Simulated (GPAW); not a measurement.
# InTe (Pm-3m) in GPAW: single point with PBE

Aim: the single point of InTe with PBE.

Program: GPAW 26.7.0. These are calculated values, not measurements. Logs are shortened: lines on timing, memory, paths and dates and some standing lists are left out, and cuts for length are marked. The log counts tension as positive stress, the text compression.

## 1. Starting point

It takes space group Pm-3m (No. 221, cubic). Conventional cell: a = 3.882 Å, b = 3.882 Å, c = 3.882 Å, α = 90.00°, β = 90.00°, γ = 90.00°. Around Te (site symmetry m-3m) lie 8 In at 3.36 Å. In (site symmetry m-3m) has 8 Te at 3.36 Å as nearest neighbours.

The cell comes from a database or a generator and needn't be the stable form of this composition.

## 2. Single point, PBE

run.py reads:

```python
from ase.dft.bandgap import bandgap
from ase.io import read, write
from ase.units import GPa
from gpaw import GPAW, PW

atoms = read('POSCAR')

calc = GPAW(mode=PW(500),
            xc='PBE',
            kpts={'size': (6, 6, 6), 'gamma': True},
            occupations={'name': 'fermi-dirac', 'width': 0.05},
            nbands=18,
            maxiter=120,
            txt='gpaw.txt')
atoms.calc = calc
energy = atoms.get_potential_energy()
forces = atoms.get_forces()
stress = atoms.get_stress()
calc.write('gs.gpw')
write('result.traj', atoms)
print(f'Energy: {energy:.6f} eV')
print('Forces (eV/A):')
print(forces.round(4))
print('Stress (GPa):', (stress / GPa).round(3))
print('Fermi level:', round(calc.get_fermi_level(), 4), 'eV')
print(f'Gap: {bandgap(calc)[0]:.4f} eV, direct: {bandgap(calc, direct=True)[0]:.4f} eV')
```

POSCAR reads:

```
InTe
1.0
    3.8823560000      0.0000000000      0.0000000000
    0.0000000000      3.8823560000      0.0000000000
    0.0000000000      0.0000000000      3.8823560000
Te In
1 1
Direct
    0.5000000000      0.5000000000      0.5000000000
    0.0000000000      0.0000000000      0.0000000000
```

Potentials or basis: GPAW PAW data sets (gpaw-data 1.2.1), pw.

The run is started by

```sh
$ OMP_NUM_THREADS=1 python run.py
```

gpaw.txt:

```text
__  _  _
 | _ |_)|_||  |
 |__||  | ||/\| - 26.7.0

Input parameters:
  mode=PW(ecut=500.0),
  kpts=MonkhorstPack(size=(6, 6, 6), gamma=True),
  maxiter=120,
  nbands=18,
  occupations=Occupations(name='fermi-dirac', width=0.05),
  xc=XC(name='PBE')

Diagonalizing LCAO Hamiltonian
Converting LCAO to pw mode
   .---------.
  /|         |
 * |         |
 | |         |
 | |   Te    |
 | .---------.
 |/         /
 In--------*

Atoms  # Å, Bohr magnetons
|   | symbol |        x |        y |        z |    initial magnetic moments |
|---|--------|----------|----------|----------|-----------------------------|
| 0 |     Te | 1.941178 | 1.941178 | 1.941178 | ( 0.0000,  0.0000,  0.0000) |
| 1 |     In | 0.000000 | 0.000000 | 0.000000 | ( 0.0000,  0.0000,  0.0000) |

Unit cell  # Å
| periodic |        x |        y |        z |  lengths |    angles |
|----------|----------|----------|----------|----------|-----------|
|      yes | 3.882356 | 0.000000 | 0.000000 | 3.882356 | 90.000000 |
|      yes | 0.000000 | 3.882356 | 0.000000 | 3.882356 | 90.000000 |
|      yes | 0.000000 | 0.000000 | 3.882356 | 3.882356 | 90.000000 |

Number of symmetries: 48
Symmetry operations  # r_c * U_cc + t_c -> r_c
|    | kind |            matrix            |
|----|------|------------------------------|
|  0 |  E   |  1, 0, 0,  0, 1, 0,  0, 0, 1 |
|  1 |  σ   |  1, 0, 0,  0, 1, 0,  0, 0,-1 |
|  2 |  σ   |  1, 0, 0,  0, 0, 1,  0, 1, 0 |
|  3 |  C4  |  1, 0, 0,  0, 0, 1,  0,-1, 0 |
|  4 |  C4  |  1, 0, 0,  0, 0,-1,  0, 1, 0 |
|  5 |  σ   |  1, 0, 0,  0, 0,-1,  0,-1, 0 |
|  6 |  σ   |  1, 0, 0,  0,-1, 0,  0, 0, 1 |
|  7 |  C2  |  1, 0, 0,  0,-1, 0,  0, 0,-1 |
|  8 |  σ   |  0, 1, 0,  1, 0, 0,  0, 0, 1 |
|  9 |  C2  |  0, 1, 0,  1, 0, 0,  0, 0,-1 |
| 10 |  C3  |  0, 1, 0,  0, 0, 1,  1, 0, 0 |
| 11 |  S6  |  0, 1, 0,  0, 0, 1, -1, 0, 0 |
| 12 |  S6  |  0, 1, 0,  0, 0,-1,  1, 0, 0 |
| 13 |  C3  |  0, 1, 0,  0, 0,-1, -1, 0, 0 |
| 14 |  C4  |  0, 1, 0, -1, 0, 0,  0, 0, 1 |
| 15 |  S4  |  0, 1, 0, -1, 0, 0,  0, 0,-1 |
| 16 |  C3  |  0, 0, 1,  1, 0, 0,  0, 1, 0 |
| 17 |  S6  |  0, 0, 1,  1, 0, 0,  0,-1, 0 |
| 18 |  σ   |  0, 0, 1,  0, 1, 0,  1, 0, 0 |
| 19 |  C4  |  0, 0, 1,  0, 1, 0, -1, 0, 0 |
| 20 |  C2  |  0, 0, 1,  0,-1, 0,  1, 0, 0 |
| 21 |  S4  |  0, 0, 1,  0,-1, 0, -1, 0, 0 |
| 22 |  S6  |  0, 0, 1, -1, 0, 0,  0, 1, 0 |
| 23 |  C3  |  0, 0, 1, -1, 0, 0,  0,-1, 0 |
| 24 |  S6  |  0, 0,-1,  1, 0, 0,  0, 1, 0 |
| 25 |  C3  |  0, 0,-1,  1, 0, 0,  0,-1, 0 |
| 26 |  C4  |  0, 0,-1,  0, 1, 0,  1, 0, 0 |
| 27 |  σ   |  0, 0,-1,  0, 1, 0, -1, 0, 0 |
| 28 |  S4  |  0, 0,-1,  0,-1, 0,  1, 0, 0 |
| 29 |  C2  |  0, 0,-1,  0,-1, 0, -1, 0, 0 |
| 30 |  C3  |  0, 0,-1, -1, 0, 0,  0, 1, 0 |
| 31 |  S6  |  0, 0,-1, -1, 0, 0,  0,-1, 0 |
| 32 |  C4  |  0,-1, 0,  1, 0, 0,  0, 0, 1 |
| 33 |  S4  |  0,-1, 0,  1, 0, 0,  0, 0,-1 |
| 34 |  S6  |  0,-1, 0,  0, 0, 1,  1, 0, 0 |
| 35 |  C3  |  0,-1, 0,  0, 0, 1, -1, 0, 0 |
| 36 |  C3  |  0,-1, 0,  0, 0,-1,  1, 0, 0 |
| 37 |  S6  |  0,-1, 0,  0, 0,-1, -1, 0, 0 |
| 38 |  σ   |  0,-1, 0, -1, 0, 0,  0, 0, 1 |
| 39 |  C2  |  0,-1, 0, -1, 0, 0,  0, 0,-1 |
| 40 |  σ   | -1, 0, 0,  0, 1, 0,  0, 0, 1 |
| 41 |  C2  | -1, 0, 0,  0, 1, 0,  0, 0,-1 |
| 42 |  C2  | -1, 0, 0,  0, 0, 1,  0, 1, 0 |
| 43 |  S4  | -1, 0, 0,  0, 0, 1,  0,-1, 0 |
| 44 |  S4  | -1, 0, 0,  0, 0,-1,  0, 1, 0 |
| 45 |  C2  | -1, 0, 0,  0, 0,-1,  0,-1, 0 |
| 46 |  C2  | -1, 0, 0,  0,-1, 0,  0, 0, 1 |
| 47 |  i   | -1, 0, 0,  0,-1, 0,  0, 0,-1 |

BZ-sampling:
  Number of BZ points: 216
  Number of IBZ points: 20

  Monkhorst-Pack size: [6, 6, 6]
  Monkhorst-Pack shift: [0.08333333333333333, 0.08333333333333333, 0.08333333333333333]

K-points  # in reciprocal-cell coordinates
|     |                                coordinates |     weight |
|-----|--------------------------------------------|------------|
|   0 | (  0.00000000,   0.00000000,   0.00000000) | 0.00462963 |
|   1 | (  0.16666667,   0.00000000,   0.00000000) | 0.02777778 |
|   2 | (  0.16666667,   0.16666667,   0.00000000) | 0.05555556 |
|   3 | (  0.16666667,   0.16666667,   0.16666667) | 0.03703704 |
|   4 | (  0.33333333,   0.00000000,   0.00000000) | 0.02777778 |
|   5 | (  0.33333333,   0.16666667,   0.00000000) | 0.11111111 |
|   6 | (  0.33333333,   0.16666667,   0.16666667) | 0.11111111 |
|   7 | (  0.33333333,   0.33333333,   0.00000000) | 0.05555556 |
|   8 | (  0.33333333,   0.33333333,   0.16666667) | 0.11111111 |
|   9 | (  0.33333333,   0.33333333,   0.33333333) | 0.03703704 |
| ... |                                            |            |
|  19 | (  0.50000000,   0.50000000,   0.50000000) | 0.00462963 |

Plane wave coefficients: 1503
Cutoff: 500.0 eV

Spin-components: 1 (collinear spins)
Bands:           18
Projectors:      11
Spin-degeneracy: 2
Datatype:        complex128

Parallelization:
  kpt:    1
  domain: 1
  band:   1

Density:
  Valence electrons: 19.0
  Components: 1
  Grid points: [21 21 21]
  Charge: 0.0  # |e|

Potential:
  Grid points: [21 21 21]

species:
  Te:
    name:    Tellurium
    Z:       52.0
    valence: 6
    core:    46
    charge:  0.0  # [|e|]
    compensation charges:
      type: gauss
      rc: 0.36  # [Å]
      lmax: 2
    cutoffs:
      filter: 2.09  # [Å]
      core: 3.17  # [Å]
    projectors
    | kind |    occ | energy [eV] | rcut [Å] |
    |------|--------|-------------|----------|
    |   5s |  2.000 |     -15.089 |    1.180 |
    |   5p |  4.000 |      -5.955 |    1.196 |
    |    s |        |      12.123 |    1.180 |
    |    p |        |      21.256 |    1.196 |
    |    d |        |       0.000 |    1.238 |

    Using partial waves for Te as LCAO basis

  In:
    name:    Indium
    Z:       49.0
    valence: 13
    core:    36
    charge:  0.0  # [|e|]
    compensation charges:
      type: gauss
      rc: 0.36  # [Å]
      lmax: 2
    cutoffs:
      filter: 2.09  # [Å]
      core: 2.48  # [Å]
    projectors
    | kind |    occ | energy [eV] | rcut [Å] |
    |------|--------|-------------|----------|
    |   5s |  2.000 |      -8.203 |    1.185 |
    |   5p |  1.000 |      -2.521 |    1.244 |
    |   4d | 10.000 |     -18.629 |    1.148 |
    |    s |        |      19.008 |    1.185 |
    |    p |        |      24.691 |    1.244 |
    |    d |        |       8.583 |    1.148 |

    Using partial waves for In as LCAO basis

Reference energy: -344766.103094  # eV

eigensolver:
  PPCG
  Converge bands: occupied
  niter=2

density mixing:
  MSR1-Mixer
  Pratt-step length: 0.05
  Maximum mixing coefficient: 0.75
  Old densities: 10
  SVD Regularization: 0.005
  Good broyden scale: 1.0
  Trust region scale: 1.0
  Backstep threshold: 4.0
  History deletion threshold: 6.0
  Fourier metric: weight=20.0, sigma=0.015

occupation numbers:
  Fermi-Dirac:
    width: 0.0500  # eV

poisson solver:
  ecut: 4000.0  # eV

xc functional:
  name: PBE with 2 nearest neighbor stencil

convergence criteria:
- Maximum [total energy] change in last 3 cyles: 0.0005 eV / valence electron
- Maximum integral of absolute [dens]ity change: 0.0001 electrons / valence electron
- Maximum integral of absolute [eigenst]ate change: 4e-08 eV^2 / valence electron
maximum number of iterations: 120

SCF iterations
|iter     | |      energy | eigst |  dens |
|---------|-|-------------|-------|-------|
|iter:   1| |   -6.205578 | -0.45 |       |
|iter:   2| |   -6.189210 | -2.56 | -1.46 |
|iter:   3| |   -6.129187 | -2.54 | -1.50 |
|iter:   4| |   -6.127724 | -3.77 | -2.07 |
|iter:   5| |   -6.127689c| -4.69 | -2.56 |
|iter:   6| |   -6.127716c| -5.88 | -3.28 |
|iter:   7| |   -6.127717c| -6.85 | -3.80 |
|iter:   8| |   -6.127717c| -7.70c| -4.81c|

Converged in 8 steps
Energy contributions relative to reference atoms: (reference = -344766.103094)

Energy contributions:
  Kinetic:          16.413700
  Coulomb:         -15.847975
  Zero:              0.315461
  External:          0.000000
  Xc:               -7.001550
  Entropy:          -0.014708
  Spinorbit:         0.000000
  ----------------------------
  Free energy:      -6.135071
  Extrapolated:     -6.127717

dipole moment: (-13.086198, -13.086198, -13.086198)  # |e|*Ang

Fermi level: 6.332
Eigenvalues  # (at kpt = [0.000, 0.000, 0.000])
| band index |      eig [eV] | occ [0-2] |
|------------|---------------|-----------|
|          0 |        -7.978 |     2.000 |
|        ... |               |           |
|          2 |        -7.887 |     2.000 |
|          3 |        -7.887 |     2.000 |
|          4 |        -7.887 |     2.000 |
|          5 |        -5.726 |     2.000 |
|          6 |         3.086 |     2.000 |
|          7 |         5.007 |     2.000 |
[... 8 lines left out ...]
|         16 |        18.171 |     0.000 |
|         17 |        18.211 |     0.000 |

No gap
No difference between direct/indirect transitions

Forces  # eV/Ang
|        x |        y |        z |
|----------|----------|----------|
| -0.00000 | -0.00000 |  0.00000 |  # Te   0
| -0.00000 | -0.00000 | -0.00000 |  # In   1

Stress tensor  # eV/Ang^3
|        x |        y |        z |
|----------|----------|----------|
| 0.005114 | 0.000000 | 0.000000 |
| 0.000000 | 0.005114 | 0.000000 |
| 0.000000 | 0.000000 | 0.005114 |

# Writing to gs.gpw (mode='')
```

Wall time 9.7 s (1 thread of Arm Neoverse V1, shared host); peak memory 0.14 GiB.

What came out:

- Free energy: -6.1351 eV
- Pressure: -0.8 GPa
- Band gap on the k mesh: none (metal or under the smearing width)

Caveat: the cutoff is short for stress and forces, so pressures can be off by a GPa or more.
